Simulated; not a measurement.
Runs of the program on SiO2. It takes space group I-42d (No. 122, tetragonal). The conventional cell has a = 4.955 Å, b = 4.955 Å, c = 7.311 Å, α = 90.00°, β = 90.00°, γ = 90.00°. Si (site symmetry -4) has 4 O at 1.61 Å as nearest neighbours. O (site symmetry 2) is surrounded by 2 Si at 1.61 Å. The cell comes from a database or a generator and needn't be the stable form of this composition.

```tsv
level	cutoff (eV)	gap on the mesh (eV)	pressure (GPa)	relaxed volume (Å³/atom)	largest force (eV/Å)
PBEsol	420	5.82	0.0	(b)	-
RPBE	420	5.76	0.0	(a)	-
BLYP	420	5.62	0.0	16.11	-
r2SCAN	500	6.55	0.0	14.96	0.01
LDA	420	5.75	0.0	14.80	0.01
revPBE	420	5.82	0.0	15.91	-
```

Alike in all rows: task relaxation of cell and atoms; potentials or basis built-in PAW; no spin polarisation; cell relaxed; k mesh 8 × 8 × 8; smearing fermi-dirac 0.05 eV.

Q: Estimate the missing entries.

A: (a) 15.93; (b) 15.17.

Caveats: the plane-wave basis is chosen anew once the cell has moved, so the energies of steps on either side of that aren't comparable; the PAW data sets come from PBE, with cores solved anew for the run's functional, which leaves a small shift of forces and pressure.

A k mesh can miss the band edges.

Runs at the PBE level aren't shown here.

Wall-clock times with 6 atoms in the input: LDA cell relaxation, 40 s; PBEsol cell relaxation, 40 s; r2SCAN cell relaxation, 42 s; RPBE cell relaxation, 65 s; revPBE cell relaxation, 70 s; BLYP cell relaxation, 82 s. They ran on 2 threads of Arm Neoverse V1. The times give a sense of scale, and aren't a controlled comparison. The hosts were shared with other jobs. The program was a development build.
